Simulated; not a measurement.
**AgBr with sulfur replacing Br: Gradients around a point defect**

Defect: sulfur replacing Br, cell charge -1, 54 atoms; a supercell of AgBr (rock salt type, Fm-3m) built from a COD entry, with the ions relaxed around the defect (PBE).

```cif
data_Ag27SBr26
_symmetry_space_group_name_H-M 'Fm-3m'
_symmetry_Int_Tables_number 225
_cell_length_a 17.2209
_cell_length_b 17.2209
_cell_length_c 17.2209
_cell_angle_alpha 90.000
_cell_angle_beta 90.000
_cell_angle_gamma 90.000
loop_
_atom_site_label
_atom_site_type_symbol
_atom_site_symmetry_multiplicity
_atom_site_Wyckoff_symbol
_atom_site_fract_x
_atom_site_fract_y
_atom_site_fract_z
Ag1 Ag 32 f 0.3340 0.8340 0.8340
Ag2 Ag 24 e 0.5000 0.0000 0.8500
Ag6 Ag 48 h 0.8341 0.1659 0.0000
Ag27 Ag 4 a 0.0000 0.5000 0.5000
S S 4 b 0.5000 0.0000 0.0000
Br29 Br 48 i 0.6687 0.1687 0.0000
Br32 Br 32 f 0.8328 0.1672 0.1672
Br42 Br 24 e 0.0000 0.5000 0.3309
```

One atom of each set is listed; the run and its k-mesh use a cell of 54 atoms with edges of 12.18, 12.18, 12.18 Å.

Computed with an electronic-structure code: DFT, PBE, plane waves and PAW, scalar-relativistic, 420 eV cutoff, Γ-centred 2×2×2 k-points, Fermi–Dirac smearing 0.01 eV, cell charge -1.

Conventions: |V_zz| ≥ |V_yy| ≥ |V_xx|, η = (V_xx − V_yy)/V_zz, C_Q = eQV_zz/h.

Moments used: Q(33S) = -69.40 mb; Q(79Br) = 308.7 mb. A dash for C_Q marks nuclei without such a moment.

**Question.** List the sites by distance from the defect with their parameters.

**Answer.** The run is not spin-polarised.

| site | atoms alike | distance (Å) | V_zz (10²¹ V/m²) | η | C_Q (MHz) |
| --- | --- | --- | --- | --- | --- |
| S | 1 | 0.00 | 0.00 | – | 0 |
| Ag2 | 6 | 2.58 | -3.53 | 0.00 | – |
| Br29 | 12 | 4.11 | 1.92 | 0.84 | 14.3 |
| Ag1 | 8 | 4.95 | 0.15 | 0.00 | – |
| Br42 | 6 | 5.70 | -3.79 | 0.00 | -28.3 |
| Ag6 | 12 | 6.42 | 0.69 | 0.02 | – |
| Br32 | 8 | 7.03 | 0.45 | 0.00 | 3.37 |
| Ag27 | 1 | 8.61 | 0.00 | – | – |

In the pure host every site is cubic and has no gradient, so all of these come from the defect and its images.

The impurity has 6 Ag at 2.58 Å.

The defect repeats with the cell of 54 atoms, so it feels its images. Ag6, Br32 and Ag27 lie about as near to a second image as to the first, so V_zz and η there (zeros too) aren't those beside a lone defect. The relaxation keeps the site symmetry m-3m of the start, so the impurity can't leave its site; a start off the site could end lower. A uniform background compensates the cell's charge. Without spin–orbit coupling (the program notes it for Ag) the gradients can shift by some per cent, and by up to a factor of two as the program warns. With a gap of 0.5 eV on this mesh, small gradients can still move by 0.1 × 10²¹ V/m² or more as the k-mesh gets denser.

The relaxation (4 steps) took 2.6 min of wall time (10 min of CPU time) and 7.1 GiB at its peak, on 4 threads of Arm Neoverse V2 (aarch64; 8 cores open to the job, memory cap 8.0 GiB, no GPU), a shared host with a load of 0.4 a core.
